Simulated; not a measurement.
# BaFeO3: band structure with r2SCAN

Crystal: BaFeO3.

```
CELL_PARAMETERS angstrom
4.02000 0.00000 0.00000
0.00000 4.02000 0.00000
0.00000 0.00000 4.02000
ATOMIC_POSITIONS crystal
Ba 0.00000 0.00000 0.00000
Fe 0.50000 0.50000 0.50000
O 0.50000 0.00000 0.50000
O 0.00000 0.50000 0.50000
O 0.50000 0.50000 0.00000
```

```yaml
Program: an electronic-structure code
Task: band structure
Functional: r2SCAN
Potentials_or_basis: built-in PAW
Cutoff: "500 eV (not typed: the program's choice for these potentials)"
k_mesh: 7 × 7 × 7
Occupations: fermi-dirac, width 0.05 eV
Spin: collinear spin, ferromagnetic start
Starting_moments: "[0.0, 3.0, 0.0, 0.0, 0.0] μB"
Path: "[[\"G\", \"X\", \"M\", \"G\", \"R\", \"X\"], [\"M\", \"R\"]]"
Points_for_each_segment_of_the_path: 14
```

```json
{
  "Pressure": "-8.5 GPa",
  "Band gap on the k mesh": "none (metal or under the smearing width)",
  "Net moment": "4.00 μB per cell",
  "Absolute moment": "4.19 μB per cell",
  "Site moments": "Ba +0.01; Fe +3.37; O +0.12 μB"
}
```

Levels at the corners of the path, in eV from the Fermi level:
Spin up:
| point | band 22 | band 23 | band 24 | band 25 | band 26 | band 27 |
| --- | --- | --- | --- | --- | --- | --- |
| Γ | -1.68 | -0.70 | -0.70 | -0.70 | 5.53 | 5.53 |
| X | -1.37 | -1.05 | -1.05 | -0.43 | 7.39 | 8.05 |
| M | -1.46 | -1.46 | -0.68 | 1.83 | 8.27 | 8.52 |
| Γ | -1.68 | -0.70 | -0.70 | -0.70 | 5.53 | 5.53 |
| R | -0.64 | -0.64 | 1.84 | 1.84 | 7.06 | 7.06 |
| X | -1.37 | -1.05 | -1.05 | -0.43 | 7.39 | 8.05 |
| M | -1.46 | -1.46 | -0.68 | 1.83 | 8.27 | 8.52 |
| R | -0.64 | -0.64 | 1.84 | 1.84 | 7.06 | 7.06 |
Spin down:
```
point  band 16  band 17  band 18  band 19  band 20  band 21  band 22  band 23  band 24  band 25
    Γ    -1.23    -1.23    -0.40    -0.40    -0.40     0.34     0.34     0.34     1.04     1.04
    X    -2.02    -2.02    -1.93    -1.13    -1.13     0.38     1.05     1.64     1.64     2.69
    M    -2.74    -2.74    -1.03    -1.03    -0.19     1.59     1.59     1.71     1.78     4.41
    Γ    -1.23    -1.23    -0.40    -0.40    -0.40     0.34     0.34     0.34     1.04     1.04
    R    -2.56    -2.56    -0.14    -0.14    -0.14     2.04     2.04     2.04     4.41     4.41
    X    -2.02    -2.02    -1.93    -1.13    -1.13     0.38     1.05     1.64     1.64     2.69
    M    -2.74    -2.74    -1.03    -1.03    -0.19     1.59     1.59     1.71     1.78     4.41
    R    -2.56    -2.56    -0.14    -0.14    -0.14     2.04     2.04     2.04     4.41     4.41
```

Wall time 14 s on 2 threads of Intel(R) Xeon(R) Platinum 8488C (Sapphire Rapids) (shared host), peak memory 0.63 GiB.

Caveat: the magnetic or orbital state may not be the lowest; spin-orbit coupling is left out, which moves the levels of the heavy elements; a cell with one magnetic atom can't hold antiferromagnetic order, which such compounds often take; semilocal functionals often make such compounds metallic where correlation or magnetic order opens a gap, which also shifts bond lengths; the PAW data sets come from PBE, with cores solved anew for the run's functional, which leaves a small shift of forces and pressure. With open d or f shells a metallic result of r2SCAN can be an artefact of self-interaction; +U or a hybrid may open a gap.
